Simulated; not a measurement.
# Conduction electrons in LaC2 (I4/mmm)

```
La C
1.0
    -1.94587    1.94587    3.26448
     1.94587   -1.94587    3.26448
     1.94587    1.94587   -3.26448
La C
1 2
Direct
  0.00000 0.00000 0.00000
  0.40091 0.40091 0.00000
  0.59909 0.59909 0.00000
```

Conventional cell: a = 3.892 Å, b = 3.892 Å, c = 6.529 Å, α = 90.00°, β = 90.00°, γ = 90.00°. Around La (atom 1) lie 10 C at 2.62 to 2.83 Å. Around C (atom 2) lie 1 C at 1.29 Å.

Unless marked otherwise, the numbers come from PBEsol, all-electron LAPW, with spin-orbit coupling. k mesh 14×14×14, fine mesh 12×12×12, Fermi-Dirac smearing of 0.050 eV, basis error target 1 meV/atom. The cell was relaxed by PAW under this functional.

Levels and slopes are solved on a 12×12×12 mesh, and each state is taken as quadratic over its cell.

Question: What is the density of states at the Fermi level, and which bare Sommerfeld coefficient follows?

Answer: N(E_F) = 0.349 states/eV/atom (both spins), so γ = (π²/3) k_B² N(E_F) = 0.824 mJ/(mol-atom K²) without electron-phonon or spin-fluctuation enhancement.

Question: What Drude plasma energy and σ/τ do the band velocities give?

Answer: (ħω_p,α)² = (e²/ε₀VN_k) Σ_nkσ (∂E/∂k_α)² δ(E − E_F) gives ħω_p = (5.55, 5.55, 6.47) eV along x, y, z, and σ/τ = ε₀ω_p² = 6.3×10²⁰ Ω⁻¹m⁻¹s⁻¹ along x. Weighted by the density of states, the mean Fermi speed is 0.736×10⁶ m/s; the surface has an area of 12.7 Å⁻² for each spin direction.

Question: Which bands cross the Fermi level, and what do they carry?

Answer: 

```
band  filled part  N (states/eV/cell)  speed (10⁶ m/s)  5th to 95th percentile  area (Å⁻²)        filling
   1         0.49               0.461            0.777            0.31 to 1.11        11.8  partly filled
   2         0.49               0.461            0.777            0.31 to 1.11        11.8  partly filled
   3         0.01              0.0632            0.438            0.18 to 1.01       0.913   nearly empty
   4         0.01              0.0632            0.438            0.18 to 1.01       0.913   nearly empty
```

Question: Map the plane k₃ = 1/2 of the mesh: how many bands lie under the Fermi level at each point, counted from the least on the plane?

Answer: k₁ runs to the right and k₂ upwards, each from −½ to ½ with 0 in the middle (the axes needn't be at right angles):
```
220000000002
200000000000
000022222000
000222222200
000222222200
000222222200
000222222200
000222222200
000022222000
200000000000
220000000002
222000000022
```

Question: What does PAW give for the same cell?

Answer: N(E_F) = 0.35 states/eV/atom and ħω_p,x = 5.55 eV.

Question: And without spin-orbit coupling?

Answer: N(E_F) = 0.339 states/eV/atom and ħω_p,x = 5.40 eV, on a 16×16×16 mesh.

Caveats: these sums move with the mesh, by several per cent and more for small sheets; the frozen-core PAW files of the compared runs were fitted under PBE, their cores solved anew for this functional.

Wall-clock times with 3 atoms in the input: PBEsol band structure, 11 min; PBEsol band structure with spin-orbit coupling (2 runs), 69 s to 29 min each. They ran on 2 threads of Arm Neoverse V1. Launch command: `dft run input.yaml --threads 2 --pin off --max-ram 6144MiB --backend cpu --events-out ev --progress --plain --runs-dir out`. This isn't a like-for-like benchmark. The hosts were shared with other jobs. The program was a development build.
